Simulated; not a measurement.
## Magnetic orders of MnFeGe

These are results of DFT PBE, scalar-relativistic, plane waves, PAW, not measurements.

```
Mn Fe Ge
1.0
     4.10079    0.00000    0.00000
    -2.05040    3.55139    0.00000
     0.00000    0.00000    5.04690
Mn Fe Ge
2 2 2
Direct
  0.00000 0.00000 0.00000
  0.00000 0.00000 0.50000
  0.33333 0.66667 0.75000
  0.66667 0.33333 0.25000
  0.33333 0.66667 0.25000
  0.66667 0.33333 0.75000
```

```json
{"plane-wave cutoff": "420 eV", "Γ-centred k-mesh": "12×12×8", "occupation rule": "Gaussian smearing, 0.1 eV", "list of starting moments (μB, in atom order)": "4 4 4 4 0 0", "check for lower electronic states after the SCF": "off"}
```

Each order was relaxed in cell and atoms. Site moments are spin moments in atom-centred spheres that scale with the neighbour distance. The states are those that the runs reached from these starts; a lower one can exist. No antiferromagnetic start is among these.

Problem. Order the starts by the energy of the state that they reach, lowest first.
A. no spin
B. ferromagnetic

Solution. B (0.00 meV/atom), A (205 meV/atom).

```csv
start,ends,energy above lowest (meV/atom),site moments (μB),gap on mesh (eV),volume (Å³/atom)
no spin,non-magnetic,205,none over 0.05,metal,11.76
ferromagnetic,ferromagnetic,0.00,"Mn +2.38 (×2), Fe +0.34 (×2)",metal,12.21
```

Cost: 2 runs of about 6.1 core-minutes in all, on Arm Neoverse V2 (shared hosts).